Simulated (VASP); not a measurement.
# Ti2AlN (P6_3/mmc) in VASP: further runs, part 2 of 2

VASP 6.6.1. The steps go on from the part before.

## 4. Relaxation of cell and atoms, PBE

Input file INCAR:

```
SYSTEM = Ti2AlN
  ALGO = Normal
  EDIFF = 1E-6
  EDIFFG = -0.01
  ENCUT = 600
  GGA = PE
  IBRION = 2
  ISIF = 3
  ISMEAR = 1
  KPAR = 2
  LASPH = .TRUE.
  LCHARG = .FALSE.
  LREAL = .FALSE.
  LWAVE = .FALSE.
  NELM = 80
  NSW = 90
  PREC = Accurate
  SIGMA = 0.1
```

Input file KPOINTS:

```
k-points
0
G
  15 15 3
  0 0 0
```

Input file POSCAR:

```
Ti2AlN
1.0
    2.9800311064      0.0000000000      0.0000000000
   -1.4900155532      2.5807826422      0.0000000000
    0.0000000000      0.0000000000     13.6244032900
Ti Al N
4 2 2
Direct
    0.3333333300      0.6666666700      0.0858433200
    0.6666666700      0.3333333300      0.5858433200
    0.6666666700      0.3333333300      0.9141566800
    0.3333333300      0.6666666700      0.4141566800
    0.3333333300      0.6666666700      0.7500000000
    0.6666666700      0.3333333300      0.2500000000
    0.0000000000      0.0000000000      0.0000000000
    0.0000000000      0.0000000000      0.5000000000
```

Started as:

```
$ cat potpaw_PBE.64/Ti_sv/POTCAR potpaw_PBE.64/Al/POTCAR potpaw_PBE.64/N/POTCAR > POTCAR
$ mpirun -np 2 vasp_std > vasp.out
```

Wall time 3.5 min (2 MPI ranks of Intel Xeon Platinum 8559C (Emerald Rapids), shared host); peak memory 0.39 GiB.

It converged, with:

```
Free energy                            : -64.9394 eV
Relaxed volume                         : 13.24 Å³/atom
Relaxed cell                           : a = 2.996 Å, b = 2.996 Å, c = 13.628 Å, α = 90.00°, β = 90.00°, γ = 120.00°
Space group after relaxing (to 0.05 Å) : P6_3/mmc (No. 194)
Energy gained by relaxing              : 0.9 meV/atom
Ionic steps                            : 4
Pressure after relaxing                : 0.0 GPa
Largest force after relaxing           : 0.007 eV/Å
Band gap on the k mesh                 : none (metal or under the smearing width)
```

Forces in eV/Å, atoms in the order of the input:
```
Ti   0.000  0.000  0.007
Ti   0.000  0.000  0.007
Ti   0.000  0.000 -0.007
Ti   0.000  0.000 -0.007
Al   0.000  0.000  0.000
Al   0.000  0.000  0.000
N    0.000  0.000  0.000
N    0.000  0.000  0.000
```

The path:
```
step  energy change (eV)  largest force (eV/Å)  pressure (GPa)  volume (Å³)
   1              0.0000                0.0617            1.59       104.78
   2             -0.0023                0.1375           -1.52       106.76
   3             -0.0060                0.1039           -0.19       105.88
   4             -0.0073                0.0070            0.04       105.91
```

Final structure:
```xyz
8
Lattice="2.9956 0.0000 0.0000 -1.4978 2.5943 0.0000 0.0000 0.0000 13.6285" Properties=species:S:1:pos:R:3 pbc="T T T"
Ti    0.0000    1.7295    1.1633
Ti    1.4978    0.8648    7.9775
Ti    1.4978    0.8648   12.4651
Ti    0.0000    1.7295    5.6509
Al    0.0000    1.7295   10.2213
Al    1.4978    0.8648    3.4071
N     0.0000    0.0000   13.6285
N     0.0000    0.0000    6.8142
```

Levels at points of the mesh, in eV from the Fermi level:
```
           k point  band 29  band 30  band 31  band 32  band 33  band 34  band 35  band 36
(0.00, 0.00, 0.00)    -0.52     0.02     0.44     0.44     0.45     0.45     1.40     1.40
```

## 5. Relaxation of cell and atoms, PBE

This run uses another cell than the first one, of 13.24 Å³/atom, 1.011 times its volume.

Changes to INCAR since step 4:

```diff
@@ -2,4 +2,4 @@
   ALGO = Normal
-  EDIFF = 1E-6
-  EDIFFG = -0.01
+  EDIFF = 1E-7
+  EDIFFG = -0.005
   ENCUT = 600
```

KPOINTS is that of step 4.

Input file POSCAR:

```
Ti2AlN                                  
1.0
    2.9956317117      0.0000000000      0.0000000000
   -1.4978158558      2.5942931627      0.0000000000
    0.0000000000     -0.0000000000     13.6284588071
  Ti              Al              N             
     4     2     2
Direct
     0.3333333300000021    0.6666666699999979    0.0853595664507982
     0.6666666699999979    0.3333333300000021    0.5853595664507982
     0.6666666699999979    0.3333333300000021    0.9146404335492018
     0.3333333300000021    0.6666666699999979    0.4146404335492018
     0.3333333300000021    0.6666666699999979    0.7500000000000000
     0.6666666699999979    0.3333333300000021    0.2500000000000000
     0.0000000000000000    0.0000000000000000    1.0000000000000000
     0.0000000000000000    0.0000000000000000    0.5000000000000000
```

Started as:

```
$ cat potpaw_PBE.64/Ti_sv/POTCAR potpaw_PBE.64/Al/POTCAR potpaw_PBE.64/N/POTCAR > POTCAR
$ mpirun -np 2 vasp_std > vasp.out
```

Run time: 1.9 min. Hardware: 2 MPI ranks of Intel Xeon Platinum 8559C (Emerald Rapids), shared host; peak memory 0.38 GiB.

The run converged. Its results:

```
Free energy                            : -64.9403 eV
Relaxed volume                         : 13.24 Å³/atom
Relaxed cell                           : a = 2.996 Å, b = 2.996 Å, c = 13.631 Å, α = 90.00°, β = 90.00°, γ = 120.00°
Space group after relaxing (to 0.05 Å) : P6_3/mmc (No. 194)
Energy gained by relaxing              : 0.0 meV/atom
Ionic steps                            : 2
Pressure after relaxing                : 0.0 GPa
Band gap on the k mesh                 : none (metal or under the smearing width)
```

Forces in eV/Å, atoms in the order of the input:
```
Ti   0.000  0.000 -0.003
Ti   0.000  0.000 -0.003
Ti   0.000  0.000  0.003
Ti   0.000  0.000  0.003
Al   0.000  0.000  0.000
Al   0.000  0.000  0.000
N    0.000  0.000  0.000
N    0.000  0.000  0.000
```

Final structure:
```
Ti Al N
1.0
     2.99578    0.00000    0.00000
    -1.49789    2.59442    0.00000
     0.00000    0.00000   13.63121
Ti Al N
4 2 2
Direct
  0.33333 0.66667 0.08539
  0.66667 0.33333 0.58539
  0.66667 0.33333 0.91461
  0.33333 0.66667 0.41461
  0.33333 0.66667 0.75000
  0.66667 0.33333 0.25000
  0.00000 0.00000 0.00000
  0.00000 0.00000 0.50000
```

Levels at points of the mesh, in eV from the Fermi level:
| k point | band 29 | band 30 | band 31 | band 32 | band 33 | band 34 | band 35 | band 36 |
| --- | --- | --- | --- | --- | --- | --- | --- | --- |
| (0.00, 0.00, 0.00) | -0.52 | 0.02 | 0.44 | 0.44 | 0.45 | 0.45 | 1.40 | 1.40 |

## 6. Relaxation of cell and atoms, LDA

Input file INCAR:

```
  PREC = Accurate
  ENCUT = 600
  EDIFF = 1E-6
  ISMEAR = 1
  SIGMA = 0.1
  LREAL = False
  LASPH = True
  NELM = 80
  ALGO = Normal
  ISIF = 3
  LWAVE = False
  LCHARG = False
  GGA = CA
  IBRION = 2
  NSW = 90
  EDIFFG = -0.01
  KPAR = 2
```

Input file KPOINTS:

```
regular mesh
0
Gamma
  15 15 3
```

Input file POSCAR:

```
Ti2AlN
1.0
    2.9800311064      0.0000000000      0.0000000000
   -1.4900155532      2.5807826422      0.0000000000
    0.0000000000      0.0000000000     13.6244032900
Ti Al N
4 2 2
Direct
    0.3333333300      0.6666666700      0.0858433200
    0.6666666700      0.3333333300      0.5858433200
    0.6666666700      0.3333333300      0.9141566800
    0.3333333300      0.6666666700      0.4141566800
    0.3333333300      0.6666666700      0.7500000000
    0.6666666700      0.3333333300      0.2500000000
    0.0000000000      0.0000000000      0.0000000000
    0.0000000000      0.0000000000      0.5000000000
```

Potentials or basis: VASP PAW LDA potentials, release 64 (Ti_sv, Al, N).

Started as:

```
$ cat potpaw_LDA.64/Ti_sv/POTCAR potpaw_LDA.64/Al/POTCAR potpaw_LDA.64/N/POTCAR > POTCAR
$ mpirun -np 2 vasp_std > vasp.out
```

Run time: 8.6 min. Hardware: 2 MPI ranks of Intel Xeon Platinum 8259CL at 2.50GHz (Skylake/Cascade Lake), shared host; peak memory 0.35 GiB.

It converged, with:

```
Free energy                            : -71.4590 eV
Relaxed volume                         : 12.59 Å³/atom
Relaxed cell                           : a = 2.945 Å, b = 2.945 Å, c = 13.411 Å, α = 90.00°, β = 90.00°, γ = 120.00°
Space group after relaxing (to 0.05 Å) : P6_3/mmc (No. 194)
Energy gained by relaxing              : 14.3 meV/atom
Ionic steps                            : 5
Pressure after relaxing                : 0.0 GPa
Largest force after relaxing           : 0.009 eV/Å
Band gap on the k mesh                 : none (metal or under the smearing width)
```

Forces in eV/Å, atoms in the order of the input:
```
Ti   0.000  0.000  0.009
Ti   0.000  0.000  0.009
Ti   0.000  0.000 -0.009
Ti   0.000  0.000 -0.009
Al   0.000  0.000  0.000
Al   0.000  0.000  0.000
N    0.000  0.000  0.000
N    0.000  0.000  0.000
```

Stress tensor (GPa, compression positive):
```
 0.05  0.00  0.00
 0.00  0.05  0.00
 0.00  0.00 -0.10
```

The path:
```
step  energy change (eV)  largest force (eV/Å)  pressure (GPa)  volume (Å³)
   1              0.0000                0.5798           -7.74       104.78
   2              0.1269                1.0899           13.12        95.48
   3             -0.1144                0.0228           -0.21       100.84
   4             -0.1144                0.0365           -0.04       100.76
   5             -0.1147                0.0093            0.00       100.70
```

Final structure:
```yaml
crystal:
  lattice:
    - [2.94451, 0.00000, 0.00000]
    - [-1.47226, 2.55002, 0.00000]
    - [0.00000, 0.00000, 13.41113]
  atoms:
    - { symbol: Ti, position: [0.33333, 0.66667, 0.08512] }
    - { symbol: Ti, position: [0.66667, 0.33333, 0.58512] }
    - { symbol: Ti, position: [0.66667, 0.33333, 0.91488] }
    - { symbol: Ti, position: [0.33333, 0.66667, 0.41488] }
    - { symbol: Al, position: [0.33333, 0.66667, 0.75000] }
    - { symbol: Al, position: [0.66667, 0.33333, 0.25000] }
    - { symbol: N, position: [0.00000, 0.00000, 0.00000] }
    - { symbol: N, position: [0.00000, 0.00000, 0.50000] }
```

Levels at points of the mesh, in eV from the Fermi level:
```csv
k point,band 30,band 31,band 32,band 33,band 34,band 35
"(0.00, 0.00, 0.00)",0.00,0.43,0.43,0.45,0.45,1.49
```

## 7. The runs side by side

| level | potentials or basis | gap on the mesh (eV) | pressure (GPa) | relaxed volume (Å³/atom) |
| --- | --- | --- | --- | --- |
| PBEsol | VASP PAW PBE potentials, release 64 (Ti_sv, Al, N) | none | 0.0 | 12.88 |
| PBE | VASP PAW PBE potentials, release 64 (Ti_sv, Al, N) | none | 0.0 | 13.24 |
| LDA | VASP PAW LDA potentials, release 64 (Ti_sv, Al, N) | none | 0.0 | 12.59 |

Alike in all rows: task relaxation of cell and atoms; no spin polarisation; cell relaxed; k mesh 15 × 15 × 3; cutoff (eV) 600; smearing methfessel-paxton 0.1 eV.

Caveats: the PAW data sets were made with another functional, which shifts forces and pressure a little (some runs).

Total energies depend on the potentials used, so only differences within one code and one set of settings carry meaning.
